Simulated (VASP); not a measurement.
Cu2O (Cuprite):

```
CELL_PARAMETERS angstrom
4.26000 0.00000 0.00000
0.00000 4.26000 0.00000
0.00000 0.00000 4.26000
ATOMIC_POSITIONS crystal
Cu 0.75000 0.25000 0.75000
Cu 0.75000 0.75000 0.25000
Cu 0.25000 0.75000 0.75000
Cu 0.25000 0.25000 0.25000
O 0.50000 0.50000 0.50000
O 0.00000 0.00000 0.00000
```

```yaml
Program: VASP 6.6.1
Task: relaxation of cell and atoms
Functional: PBEsol
Dispersion: rVV10
Potentials_or_basis: VASP PAW PBE potentials, release 64 (Cu, O)
Cutoff: 600 eV
k_mesh: 6 × 6 × 6
Occupations: fermi-dirac, width 0.05 eV
Spin: no spin polarisation
```

At the start: pressure -3.2 GPa; volume 12.88 Å³/atom.

Q: How do energy, volume and symmetry change on relaxing?

A: Over 3 steps the energy falls by 3.3 meV/atom and the volume is 12.56 Å³/atom (-2.5 %); space group Pn-3m (No. 224, to 0.05 Å).

Step by step:
```
step  energy change (eV)  largest force (eV/Å)  pressure (GPa)  volume (Å³)
   1              0.0000                0.0000           -3.16        77.31
   2             -0.0155                0.0000            1.46        74.50
   3             -0.0196                0.0000           -0.01        75.36
```

Final structure:
```yaml
crystal:
  lattice:
    - [4.22388, 0.00000, 0.00000]
    - [0.00000, 4.22388, 0.00000]
    - [0.00000, 0.00000, 4.22388]
  atoms:
    - { symbol: Cu, position: [0.75000, 0.25000, 0.75000] }
    - { symbol: Cu, position: [0.75000, 0.75000, 0.25000] }
    - { symbol: Cu, position: [0.25000, 0.75000, 0.75000] }
    - { symbol: Cu, position: [0.25000, 0.25000, 0.25000] }
    - { symbol: O, position: [0.50000, 0.50000, 0.50000] }
    - { symbol: O, position: [0.00000, 0.00000, 0.00000] }
```

Caveat: the PAW data sets were made with another functional, which shifts forces and pressure a little.

Time and hardware: the VASP run behind this (6 atoms in its input) took 5 min (wall time) on one MPI rank of Intel Xeon Platinum 8488C (Sapphire Rapids). Launch command: `mpirun -np 1 vasp_std > vasp.out`. The host was shared, so the time is rough.
